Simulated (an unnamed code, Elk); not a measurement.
# YSe: levels with and without spin–orbit coupling

```
Y Se
1.0
     0.00000    2.87500    2.87500
     2.87500    0.00000    2.87500
     2.87500    2.87500    0.00000
Y Se
1 1
Direct
  0.00000 0.00000 0.00000
  0.50000 0.50000 0.50000
```

Atom numbers follow the list: Y1, Se2.

The cell is COD entry 1527462, as deposited and not checked against the literature; nothing was relaxed.

Spin polarisation is left out, and whether a magnetic state lies lower isn't shown here.

Levels of theory: DFT, PBE, all-electron APW+lo, Dirac cores, scalar-relativistic bands (Elk 11.2.3 with local patches); DFT, PBE, all-electron APW+lo, Dirac cores, scalar-relativistic bands with second-variational spin-orbit coupling (Elk 11.2.3 with local patches).

The runs use a Γ-centred 8×8×8 k mesh, Fermi–Dirac smearing of 0.0136 eV, R·Kmax = 8 on the mean sphere radius, lmax = 10, no spin polarisation; the unnamed code's LAPW agrees with Elk's plain run of this crystal in finding no gap (where the two part, Elk's levels and gaps are left out).

Levels between -4 and 3 eV, each run counted from its own valence-band top where it has a gap, else its Fermi level. Scalar levels are listed once for both spins; with the coupling every spinor state is counted. Levels near the edges of the range can cross them.

Task: At Γ (0.000, 0.000, 0.000) the scalar-relativistic levels are -3.01 (×3), -0.18 (×3), 0.59 (×2), 0.71. What are they with spin–orbit coupling?

Result: -3.30 (×2), -2.86 (×4), -0.19 (×4), -0.15 (×2), 0.60 (×4), 0.71 (×2).

Task: At W (0.500, 0.250, 0.750) the scalar-relativistic levels are 0.85 (×2), 2.30, 2.89. What are they with spin–orbit coupling?

Result: 0.81 (×2), 0.88 (×2), 2.30 (×2), 2.88 (×2).

Task: At U (0.625, 0.250, 0.625) the scalar-relativistic levels are -0.50, 2.59, 2.67, 2.87. What are they with spin–orbit coupling?

Result: -0.50 (×2), 2.58 (×2), 2.67 (×2), 2.87 (×2).

Wall-clock times with 2 atoms in the input: unnamed code, 13 s, on one thread (processor not recorded). The unnamed code was a development build.
